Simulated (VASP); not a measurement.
The system is ZnIn2Te4.

```
CELL_PARAMETERS angstrom
-3.06100 3.06100 6.12000
3.06100 -3.06100 6.12000
3.06100 3.06100 -6.12000
ATOMIC_POSITIONS crystal
Zn 0.00000 0.00000 0.00000
In 0.50000 0.50000 0.00000
In 0.75000 0.25000 0.50000
Te 0.37500 0.37500 0.50000
Te 0.62500 0.12500 0.00000
Te 0.87500 0.87500 0.50000
Te 0.12500 0.62500 0.00000
```

| Quantity | Value |
| --- | --- |
| Program | VASP 6.6.1 |
| Task | relaxation of cell and atoms |
| Functional | LDA |
| Potentials or basis | VASP PAW LDA potentials, release 64 (Zn, In_d, Te) |
| Cutoff | 600 eV |
| k mesh | 6 × 6 × 6 |
| Occupations | gaussian, width 0.03 eV |
| Spin | no spin polarisation |

At the start: pressure 3.9 GPa; volume 32.77 Å³/atom.

**Question.** Where does the relaxation end?

**Answer.** Over 19 steps the energy falls by 117.0 meV/atom and the volume is 31.66 Å³/atom (-3.4 %); space group I-4 (No. 82, to 0.05 Å).

The path:
```
step  energy change (eV)  largest force (eV/Å)  pressure (GPa)  volume (Å³)
   1              0.0000                1.5689            3.85       229.37
   2             -0.3484                0.3884           -2.39       256.52
   3             -0.3892                0.6348           -1.13       249.26
   4             -0.5077                0.5108           -0.86       244.37
   5             -0.6585                0.5705            0.43       230.09
   6             -0.7347                0.4222           -0.39       229.72
   7             -0.7555                0.3700           -1.07       229.38
   8             -0.8044                0.2188            0.18       220.18
   9             -0.8045                0.2152            0.21       219.95
  10             -0.8143                0.1175           -0.02       220.86
  11             -0.8166                0.0730           -0.19       221.56
  12             -0.8176                0.0239            0.20       220.05
  13             -0.8179                0.0306            0.07       220.55
  14             -0.8184                0.0271            0.05       220.87
  15             -0.8187                0.0299           -0.06       221.65
  16             -0.8188                0.0275           -0.04       221.43
  17             -0.8189                0.0142            0.07       221.20
  18             -0.8189                0.0152            0.05       221.25
  19             -0.8190                0.0052           -0.01       221.64
```

Final structure:
```
Zn In Te
1.0
    -3.01909    3.01909    6.07896
     3.01909   -3.01909    6.07896
     3.01909    3.01909   -6.07896
Zn In Te
1 2 4
Cartesian
  0.0000 0.0000 0.0000
  0.0000 0.0000 6.0790
  0.0000 3.0191 3.0395
  1.6291 1.2455 1.6327
  1.2455 4.4091 -1.6327
  1.3900 1.7736 7.7117
  1.7736 -1.3900 4.4462
```

Run time: the LDA cell relaxation behind this (7 atoms in its input) took 19 min (wall time) on 2 MPI ranks of Intel Xeon 6975P-C (Granite Rapids). Command: `mpirun -np 2 vasp_std > vasp.out`. The host was shared with other jobs, which can slow a run.
